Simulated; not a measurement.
All numbers below come from DFT PBE, scalar-relativistic, plane waves, PAW. All cells share a 420 eV cutoff and Γ-centred k meshes spaced at most about 0.3 Å⁻¹ (about 0.25 or finer for metals, 2π included). Collinear spin in cells that started with moments and kept them past the coarse steps, no spin elsewhere.

These are static total energies at zero pressure.

Compare these two cells of MnPt₃, each relaxed at this level.

A. (site moments Mn 3.7 μB)

```yaml
crystal:
  lattice:
    - [5.34331, 0.00000, 0.00000]
    - [-2.67165, 4.62744, 0.00000]
    - [0.00000, 0.00000, 2.69466]
  atoms:
    - { symbol: Mn, position: [0.00000, 0.00000, 0.50000] }
    - { symbol: Pt, position: [0.50000, 0.00000, 0.50000] }
    - { symbol: Pt, position: [0.00000, 0.50000, 0.50000] }
    - { symbol: Pt, position: [0.50000, 0.50000, 0.50000] }
```

B. (site moments Mn 2.9; Pt 0.3 μB)

```yaml
crystal:
  lattice:
    - [3.36392, 0.00000, 0.00000]
    - [0.00000, 3.36392, 0.00000]
    - [0.00000, 0.00000, 7.27813]
  atoms:
    - { symbol: Mn, position: [0.00000, 0.00000, 0.00000] }
    - { symbol: Pt, position: [0.00000, 0.00000, 0.67691] }
    - { symbol: Pt, position: [0.00000, 0.00000, 0.32309] }
    - { symbol: Pt, position: [0.50000, 0.50000, 0.00000] }
```

Task: Which would you expect to be lower, and how large is the difference?

Result: A is lower, by 1.00 eV/atom. A has space group P6/mmm (No. 191), 16.7 Å³/atom and no gap on its mesh; B has space group P4/mmm (No. 123), 20.6 Å³/atom and no gap. Counting all near atoms (those within 1.25 times the shortest distance at each site; a slash parts the counts of unlike sites), A has Mn 8, Pt 8 and B has Mn 6, Pt 2/4. The denser one is the lower, and pressure would at first widen the difference. Even the lower one lies +0.12 eV/atom against the reference forms of the elements (uncorrected), so neither is stable at this level. In A, Mn is surrounded by 6 Pt at 2.67 Å and 2 Mn at 2.69 Å; Pt has 2 Mn at 2.67 Å and 6 Pt at 2.67–2.69 Å. In B, Mn has 6 Pt at 2.35–2.38 Å; Pt on a site of symmetry 4mm is surrounded by 1 Mn at 2.35 Å and 1 Pt at 2.58 Å; Pt on a site of symmetry 4/mmm has 4 Mn at 2.38 Å. Both come from invented guesses. A third cell relaxed alike, in Pm-3m (a cell as deposited in COD), lies 0.46 eV/atom below the lower of the two.

Spin–orbit coupling, which can matter for Pt, is left out. The magnetic state reached may not be the lowest. Cells relaxed within their symmetry can be saddle points. Some candidate types were left out of the draw beforehand, so a known form may be missing.

Time and hardware: 3 of the runs behind this (PBE cell relaxation; inputs of 4 atoms) took 2.5 to 5.9 min of wall time each, on one thread of AMD EPYC 7R43 (Zen 3). Launch command: `dft run input.yaml --threads 1 --pin off --max-ram 2560MiB --backend cpu --events-out ev --progress --plain --runs-dir out`. The hosts were shared, so the times are rough. The program was a development build.
